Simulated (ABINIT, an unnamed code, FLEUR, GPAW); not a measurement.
## TaTi: programs and potentials compared

```
CELL_PARAMETERS angstrom
1.63288 -2.29749 0.00000
1.63288 2.29749 0.00000
0.00000 0.00000 4.68413
ATOMIC_POSITIONS crystal
Ta 0.01384 0.99945 0.99965
Ti 0.50500 0.50297 0.50084
```

The cell comes from a database or a generator and needn't be the stable form of this composition.

Atoms were shifted at random by some hundredths of an Å from the given cell, which wasn't relaxed again for these runs.

Alike in all runs: task single point; functional PBEsol; k mesh 10 × 10 × 6; occupations fermi-dirac, width 0.05 eV; no spin polarisation; no spin-orbit coupling. Pressure is positive in compression and, in plane waves, holds the error of the finite cutoff.

```csv
program and potentials,plane-wave cutoff (eV),notes,band gap (eV),pressure (GPa),energy over the undisturbed cell (meV/atom)
"GPAW, PAW data sets generated for this functional",600,-,?,?,?
"ABINIT, PseudoDojo NC SR PBEsol v0.4.1 standard",1143,-,no gap,-4.24,-
"unnamed code, all-electron LAPW, scalar-relativistic",-,-,no gap,-4.38,0.04
"FLEUR, all-electron, FLAPW",-,-,no gap,-,0.04
```

Question: Estimate from the other rows what the run with GPAW, PAW data sets generated for this functional gave.

Answer: No band gap; pressure -4.35 GPa; energy over the undisturbed cell 0.04 meV/atom. The other rows, which needn't bracket it: pressure -4.38 to -4.24; energy over the undisturbed cell 0.04.

Wall times with 2 atoms in the input: PBEsol single point in the unnamed code, 3.8 min, on one thread of various AMD EPYC and Arm Neoverse processors. Time covers all that its run computed. The hosts were shared, and the unnamed code was a development build.
